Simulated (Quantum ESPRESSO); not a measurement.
**NiTe2 (Melonite) in Quantum ESPRESSO: convergence with k mesh**

Crystal: NiTe2 (Melonite).

```xyz
3
Lattice="3.8610 0.0000 0.0000 -1.9305 3.3437 0.0000 0.0000 0.0000 5.2970" Properties=species:S:1:pos:R:3 pbc="T T T"
Te    1.9515    1.1317    3.9740
Te   -0.0415    2.2363    1.3394
Ni   -0.0653    0.0196   -0.0265
```

The cell isn't the ideal one: atoms moved at random, drawn with an rms of 0.05 Å.

* Program: Quantum ESPRESSO 7.5
* Task: single point
* Functional: PBE
* Potentials or basis: PseudoDojo 0.4.1 SR PBE standard
* Cutoff: 1333 eV
* Density cutoff: 5333 eV
* k mesh: 1 × 1 × 1
* Occupations: fermi-dirac, width 0.136 eV
* Spin: collinear spin, ferromagnetic start
* Starting moments: [0.0, 0.0, 1.0] μB

These are the settings of the first run; the series varies k mesh, with any setting tied to it.

Hardware: 1 thread of Arm Neoverse V2, on a shared host.

Q: The values tried are 1 × 1 × 1, 2 × 2 × 1, 2 × 2 × 2, 3 × 3 × 2, 4 × 4 × 2, 4 × 4 × 3, loosest first. From which on does the gap on the mesh stay within 0.01 eV of the tightest run that finished?

A: From 2 × 2 × 1 on.

```csv
k mesh,"energy less the tightest run, at zero smearing (meV/atom)",pressure (GPa),largest force (eV/Å),absolute moment (μB),gap on the mesh (eV),SCF cycles,CPU time (s),peak memory (GiB)
1 × 1 × 1,4310.79,37.33,0.373,2.11,0.720,16,13,0.13
2 × 2 × 1,-75.02,-1.09,0.759,0.00,0.000,18,52,0.15
2 × 2 × 2,285.53,4.25,0.685,0.00,0.000,15,87,0.19
3 × 3 × 2,40.63,2.49,0.588,0.00,0.000,15,110,0.21
4 × 4 × 2,46.41,2.25,0.574,0.00,0.000,15,200,0.29
4 × 4 × 3,0.00,1.37,0.547,0.00,0.000,16,280,0.34
```

Against the tightest run, the absolute moment stays within 0.02 μB from 2 × 2 × 1 on. Not settled before the last step: the energy (to 1 meV/atom), the pressure (to 0.1 GPa), the largest force (to 0.005 eV/Å). Meshes of other sizes hit other points, so gaps and Fermi surfaces needn't settle smoothly. The tightest run that finished is the yardstick and may itself not be fully converged.

Caveat, for the tightest run too: the k mesh is coarse (spacing up to 0.47 Å⁻¹), so the values aren't converged. The run has no spin-orbit coupling, so splittings on Te are missing.
